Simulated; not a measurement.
The crystal of TiSi (Pnma), relaxed at this level, has 14.92 Å³/atom and no gap on the mesh:

```cif
data_structure
_symmetry_space_group_name_H-M 'Pnma'
_symmetry_Int_Tables_number 62
_cell_length_a 6.5316
_cell_length_b 3.6497
_cell_length_c 5.0079
_cell_angle_alpha 90.000
_cell_angle_beta 90.000
_cell_angle_gamma 90.000
_cell_volume 119.38
loop_
_atom_site_label
_atom_site_type_symbol
_atom_site_symmetry_multiplicity
_atom_site_Wyckoff_symbol
_atom_site_fract_x
_atom_site_fract_y
_atom_site_fract_z
_atom_site_occupancy
Ti1 Ti 4 c 0.67614 0.25000 0.37112 1
Si1 Si 4 c 0.54415 0.25000 0.85419 1
```

In a supercell of 16 atoms, Si and Ti atoms were exchanged at random. Each cell was relaxed without symmetry on coarser meshes and computed once more; the crystal stands on its own mesh of 6×10×8. Computed with DFT PBE, scalar-relativistic, plane waves, PAW.

Cutoff 420 eV; k points 5×6×6 on the computed 16-atom cell (Γ-centred); Gaussian smearing, width 0.10 eV; no spin polarisation.

Question: How do energy, volume and gap follow the disorder?

Answer: One draw a row:

| pairs exchanged | E − E(crystal) (meV/atom) | per exchange (eV) | V/V(crystal) | gap on mesh (eV) | P (GPa) | largest force (eV/Å) |
| --- | --- | --- | --- | --- | --- | --- |
| 1 | 240.2 | 3.84 | 1.035 | 0.00 | 0.0 | 0.07 |
| 2 | 363.9 | 2.91 | 1.023 | 0.00 | 0.0 | 0.04 |
| 4 | 357.9 | 1.43 | 1.050 | 0.00 | -0.1 | 0.04 |

In the cells with 1 and 2 and 4 exchanged, atoms moved by over 0.9 Å or the cell stretched by over 10 %: the lattice didn't survive, so the figure per defect isn't a defect energy.

Cost: 6 runs of about 46 core-minutes in all (earlier runs that led there not counted), on Intel Xeon Processor @ 2.50GHz (Skylake/Cascade Lake) (shared hosts).